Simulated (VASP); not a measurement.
A calculation with VASP 6.6.1 of Ta2CS2 (ASE script, structure typed inline):

File run.py:

```python
from ase import Atoms
from ase.calculators.vasp import Vasp
from ase.dft.bandgap import bandgap

atoms = Atoms(
    ['Ta', 'Ta', 'S', 'S', 'C'],
    cell=[[3.2867645185, 0.0, 0.0], [-1.6433822592, 2.8464215693, 0.0], [0.0, 0.0, 8.82369465]],
    scaled_positions=[[0.3333333333, 0.6666666667, 0.13417492], [0.6666666667, 0.3333333333, 0.86582508], [0.6666666667, 0.3333333333, 0.31588066], [0.3333333333, 0.6666666667, 0.68411934], [0.0, 0.0, 0.0]],
    pbc=True,
)
calc = Vasp(
    directory='calc',
    xc='rpbe',
    pp='PBE',
    setups='gw',
    prec='Accurate',
    encut=550,
    ediff=1e-07,
    ismear=0,
    sigma=0.05,
    lreal=False,
    lasph=True,
    nelm=60,
    algo='Normal',
    isif=2,
    lwave=False,
    lcharg=False,
    kpts=[9, 9, 3],
    gamma=True,
)
atoms.calc = calc

print('energy (eV):', atoms.get_potential_energy())
print('free energy (eV):', atoms.get_potential_energy(force_consistent=True))
print('forces (eV/A):')
print(atoms.get_forces())
print('stress (eV/A^3, Voigt):', atoms.get_stress())
print('Fermi level (eV):', calc.get_fermi_level())
gap, top, bottom = bandgap(calc)
print('band gap (eV):', gap, 'from (spin, k, band)', top, 'to', bottom)
```

Potentials or basis: VASP PAW PBE potentials, release 64 (Ta_sv_GW, S_GW, C_GW).

Command:

```console
$ python run.py
```

The cell comes from a database or a generator and needn't be the stable form of this composition.

Q: Write the same calculation in another form: native input, structure from a POSCAR.

A: As run:

INCAR

```
PREC     = Accurate       # precision mode
ENCUT    = 550            # plane-wave cutoff, eV
EDIFF    = 1E-7           # SCF threshold, eV
ISMEAR   = 0              # smearing method
SIGMA    = 0.05           # smearing width, eV
LREAL    = False          # projectors in reciprocal space
LASPH    = True           # aspherical terms in the spheres
NELM     = 80             # most SCF steps
ALGO     = Normal         # electronic algorithm
ISIF     = 2              # what is computed and relaxed
LWAVE    = False          # write WAVECAR
LCHARG   = False          # write CHGCAR
GGA      = RP             # functional
NBANDS   = 29             # bands
```

File KPOINTS:

```
Automatic mesh
0
Gamma
  9 9 3
```

Contents of POSCAR:

```
Ta2CS2
1.0
    3.2867645185      0.0000000000      0.0000000000
   -1.6433822592      2.8464215693      0.0000000000
    0.0000000000      0.0000000000      8.8236946500
Ta S C
2 2 1
Direct
    0.3333333333      0.6666666667      0.1341749200
    0.6666666667      0.3333333333      0.8658250800
    0.6666666667      0.3333333333      0.3158806600
    0.3333333333      0.6666666667      0.6841193400
    0.0000000000      0.0000000000      0.0000000000
```

Potentials or basis: VASP PAW PBE potentials, release 64 (Ta_sv_GW, S_GW, C_GW).

The run is started by

```console
$ cat potpaw_PBE.64/Ta_sv_GW/POTCAR potpaw_PBE.64/S_GW/POTCAR potpaw_PBE.64/C_GW/POTCAR > POTCAR
$ mpirun -np 1 vasp_std > vasp.out
```

Both were run:

|  | ASE script, structure typed inline | native input, structure from a POSCAR |
| --- | --- | --- |
| Pressure | 4.3 GPa | 4.3 GPa |
| Largest force | 0.362 eV/Å | 0.362 eV/Å |
| Band gap on the k mesh | none (metal or under the smearing width) | none (metal or under the smearing width) |

Keys that steer only the numerical path or the files written may differ.

Caveat: the PAW data sets were made with another functional, which shifts forces and pressure a little; this functional lacks dispersion, which binds the layers, so the pressure and a relaxed spacing across them are unreliable.

Timing: of two timed runs behind this (RPBE single point; inputs of 5 atoms), the shorter needed 1.9 min of wall time and the longer 2.2 min, on one MPI rank of Intel Xeon Platinum 8488C (Sapphire Rapids). The hosts were shared with other jobs.
